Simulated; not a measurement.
## MoSe2: checking dH/dP = V

Level of theory: DFT PBEsol, scalar-relativistic, plane waves, PAW. Run with 420 eV cutoff, 9×9×9 k-mesh, Gaussian smearing of 0.02 eV, no spin polarisation.

Reference structure (relaxed):

```
CELL_PARAMETERS angstrom
1.63588 0.94448 6.57165
-1.63588 0.94448 6.57165
0.00000 -1.88896 6.57165
ATOMIC_POSITIONS crystal
Mo 0.66680 0.66680 0.66680
Se 0.41779 0.41779 0.41779
Se 0.24908 0.24908 0.24908
```

Cell and atoms were relaxed at each target pressure within the start's symmetry (R3m), at zero temperature; other phases can be more stable under pressure. H = E + PV with P the target; E is the free energy at the smearing used, whose derivative the pressure is, per atom and counted from zero pressure. The mesh named is that at zero pressure; some other pressures ran on another.

```csv
P (GPa),V (Å³/atom),E − E0 (meV),H − H0 (meV)
0,20.307,0.0,0.0
2,19.196,5.8,245.5
5,18.350,23.6,596.3
10,17.437,65.4,1153.7
20,16.252,173.7,2202.4
```

Question: Thermodynamics gives dH/dP = V along a relaxed path. Integrate V over P by the trapezoid rule and compare with the computed enthalpies.

Answer: With 1 eV/Å³ = 160.22 GPa, each step adds the mean volume times ΔP / 160.22:
```csv
P (GPa),∫V dP (meV),H − H0 (meV),difference (meV)
2,246.6,245.5,1.1
5,598.1,596.3,1.8
10,1156.5,1153.7,2.8
20,2207.8,2202.4,5.4
```

V(P) curves upward, so the trapezoid rule runs high; integrating a smooth curve through the same points puts that excess at about 5.6 meV at 20 GPa, against the 5.4 meV found.

Question: At 20 GPa, how much of the enthalpy change is stored energy and how much is the PV term?

Answer: E rises by 174 meV/atom and PV is 20 × 16.252 / 160.22 = 2029 meV/atom, so PV makes 92 % of ΔH. So between rival structures at high pressure a small difference in volume can outweigh the difference in energy: 1 % of this volume is worth 20.3 meV/atom at this pressure.

Question: What bulk modulus do the lowest pressures give?

Answer: From the pressures that the runs reached, 0.00 GPa (20.307 Å³) and 2.01 GPa (19.196 Å³), B = −ΔP/Δln V = 2.01 / 0.0563 = 36 GPa, a mean over that range.

Question: The gap is 0.918 eV at 0.00 GPa and 0.678 eV at 2.01 GPa. What pressure coefficient and volume deformation potential follow?

Answer: dE_g/dP = -119.3 meV/GPa, and a_V = dE_g/d ln V = −B dE_g/dP = 4.26 eV. A gap that closes or barely moves under pressure is usual where the conduction edge lies away from the zone centre, has d character, or where the bands broaden faster than they shift. If the edges move to other points of the zone within the range, this is a mean of two slopes. Gaps are Kohn–Sham gaps over the whole zone.

This form isn't the usual stable structure of the compound.

Timing: 9 of the runs behind this (inputs of 3 atoms) took 8 to 99 s of wall time each (median 33 s), on one thread (processor not recorded). For example: PBEsol cell relaxation, 39 s. The program was a development build.
